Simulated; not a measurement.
YH₃O₃, one structure, two calculations

Cell: an entry of the Crystallography Open Database (COD), ions relaxed with PBE at fixed cell.

Space group P6_3/m (No. 176); a = 6.2610, c = 3.5440 Å, γ = 120.00°.

```csv
site,Wyckoff,site symmetry,x,y,z
Y,2c,-6..,0.3333,0.6667,0.2500
H,6h,m..,0.2754,0.1351,0.2500
O,6h,m..,0.3947,0.3103,0.2500
```

One atom of each set is listed.

First run. Computed with an electronic-structure code: DFT, PBE, plane waves and PAW, scalar-relativistic, 420 eV cutoff, Γ-centred 5×5×7 k-points, Fermi–Dirac smearing 0.02 eV.

| site | V_zz (10²¹ V/m²) | η |
| --- | --- | --- |
| Y | -4.25 | 0.00 |
| H | 4.32 | 0.02 |
| O | 12.18 | 0.05 |

Second run. The same atoms and settings, except that spin–orbit coupling is included (fully relativistic PAW files).

Task: Given the first result, estimate the second.

Result: 

```json
{"site": "Y", "V_zz": "-4.25", "η": "0.00", "change of V_zz": "0.00"}
{"site": "H", "V_zz": "4.32", "η": "0.02", "change of V_zz": "0.00"}
{"site": "O", "V_zz": "12.18", "η": "0.05", "change of V_zz": "0.00"}
```

No V_zz moves by more than 0.01.

The entry's hydrogen positions were far off; the other atoms hardly move on relaxation.

Time and hardware: of two timed runs behind this (inputs of 14 atoms), the shorter took 24 s of wall time and the longer 41 s, on one thread of Intel Xeon Platinum 8488C (Sapphire Rapids). The hosts were shared, so the times are rough. The program was a development build.
